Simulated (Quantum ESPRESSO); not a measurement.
BaMn2Sb2:

```
Ba Sb Mn
1.0
    -2.26515    2.26515    6.47191
     2.26515   -2.26515    6.47191
     2.26515    2.26515   -6.47191
Ba Sb Mn
1 2 2
Direct
  0.00000 0.00000 0.00000
  0.36377 0.36377 0.00000
  0.63623 0.63623 0.00000
  0.25000 0.75000 0.50000
  0.75000 0.25000 0.50000
```

The cell is a database's computed one.

Base run:

| Item | Value |
| --- | --- |
| Program | Quantum ESPRESSO 7.5 |
| Functional | PBEsol |
| Potentials or basis | GBRV 1.5 PBEsol |
| Cutoff | 612 eV |
| Density cutoff | 4898 eV |
| k mesh | 8 × 8 × 8 |
| Occupations | fermi-dirac, width 0.05 eV |
| Spin | collinear spin, ferromagnetic start |
| Starting moments | [0.0, 0.0, 0.0, 4.0, 4.0] μB |

Its results: band gap on the k mesh none (metal or under the smearing width); pressure -2.6 GPa; net moment 7.74 μB per cell; site moments Ba +0.05; Sb -0.05; Mn +3.62 μB; largest force 0.107 eV/Å.

Question: The run is repeated on the same cell with these changes: functional from PBEsol to LDA; potentials or basis from GBRV 1.5 PBEsol to GBRV 1.5 LDA. What comes out?

Answer: Band gap on the k mesh none (metal or under the smearing width); pressure -5.6 GPa; net moment 7.32 μB per cell; site moments Ba +0.04; Sb -0.04; Mn +3.45 μB; largest force 0.449 eV/Å.

Caveats: only a ferromagnetic start was run, and an antiferromagnetic order may lie lower in energy.

Not every run made on this cell is shown here.

Wall times with 5 atoms in the input: PBEsol single point, 13 min on 2 MPI ranks of Arm Neoverse V1; LDA band structure, 16 min on 2 MPI ranks of Arm Neoverse V2. This isn't a like-for-like benchmark. The hosts were shared, so the times are rough.
